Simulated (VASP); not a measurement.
CeH2, 3 atoms in the cell. Symmetry: Fm-3m, No. 225, cubic system. Conventional cell: a = 5.590 Å, b = 5.590 Å, c = 5.590 Å, α = 90.00°, β = 90.00°, γ = 90.00°. Ce (site symmetry m-3m) has 8 H at 2.42 Å as nearest neighbours. H (site symmetry -43m) is surrounded by 4 Ce at 2.42 Å. 

```yaml
Program: VASP 6.6.1
Task: single point
Functional: PBE
Potentials_or_basis: VASP PAW PBE potentials, release 64 (Ce, H)
Cutoff: 900 eV
k_mesh: 15 × 15 × 15
Occupations: methfessel-paxton, width 0.1 eV
Spin: collinear spin, ferromagnetic start
Starting_moments: "[1.0, 0.0, 0.0] μB"
Further_INCAR_settings: ADDGRID = False; ALGO = Normal; EDIFF = 1e-08; NBANDS = 18
```

Potentials or basis: VASP PAW PBE potentials, release 64 (Ce, H).

Launch:

```bash
$ cat potpaw_PBE.64/Ce/POTCAR potpaw_PBE.64/H/POTCAR > POTCAR
$ mpirun -np 1 vasp_std > vasp.out
```

Hardware: 1 thread of Intel(R) Xeon(R) Platinum 8259CL CPU @ 2.50GHz (Skylake/Cascade Lake), with other jobs on the host.

Question: How long does it take, and how much memory?

Answer: Run time: 11 min on 1 thread of Intel(R) Xeon(R) Platinum 8259CL CPU @ 2.50GHz (Skylake/Cascade Lake), with other jobs on the host, peak memory 0.57 GiB. Counts: scf iterations 17, k points 120.
